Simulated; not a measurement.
**TlFe2S2: the effect of strain**

Crystal: TlFe2S2.

```
CELL_PARAMETERS angstrom
-1.83114 1.83114 7.26446
1.83114 -1.83114 7.26446
1.83114 1.83114 -7.26446
ATOMIC_POSITIONS crystal
Tl 0.00000 0.00000 0.00000
Fe 0.25000 0.75000 0.50000
Fe 0.75000 0.25000 0.50000
S 0.35272 0.35272 0.00000
S 0.64728 0.64728 0.00000
```

The cell comes from a database or a generator and needn't be the stable form of this composition.

The cell isn't the ideal one: strained by +1 %.

Alike in all runs:

* Program: an electronic-structure code
* Task: single point
* Functional: PBE
* Potentials or basis: built-in PAW
* Cutoff: 420 eV (not typed: the program's choice for these potentials)
* k mesh: 7 × 7 × 7
* Occupations: fermi-dirac, width 0.05 eV
* Spin: collinear spin, ferromagnetic start
* Starting moments: [0.0, 3.0, 3.0, 0.0, 0.0] μB

```tsv
strain	pressure (GPa)	moment (μB)	largest force (eV/Å)
0.01	?	?	?
-0.04	4.5	4.70	0.08
0.02	-2.3	5.96	0.22
0.04	-3.8	6.29	0.38
```

**Question.** What does the run with strain 0.01 give?

**Answer.** Pressure -1.4 GPa; moment 5.82 μB; largest force 0.14 eV/Å.

Worked out: A straight line through the other rows of the pressure, of slope -106 GPa per unit of strain, gives -0.9 GPa, against the run's -1.4. A straight line through the other rows of the moment, of slope 20.1 μB per unit of strain, gives 5.72 μB, against the run's 5.82. A straight line through the other rows of the largest force, of slope 3.42 eV/Å per unit of strain, gives 0.24 eV/Å, against the run's 0.14.

Caveats: some runs use coarse meshes; only a ferromagnetic start was run, and an antiferromagnetic order may lie lower in energy.

Run times: 4 timed runs behind this (PBE single point; inputs of 5 atoms) needed 18 to 29 s of wall time each, on 2 threads of Intel Xeon at 2.7 GHz. Launch command: `dft run input.yaml --threads 2 --pin off --max-ram 5632MiB --backend cpu --events-out ev --progress --plain --runs-dir out`. The hosts were shared, so the times are rough. The program was a development build.
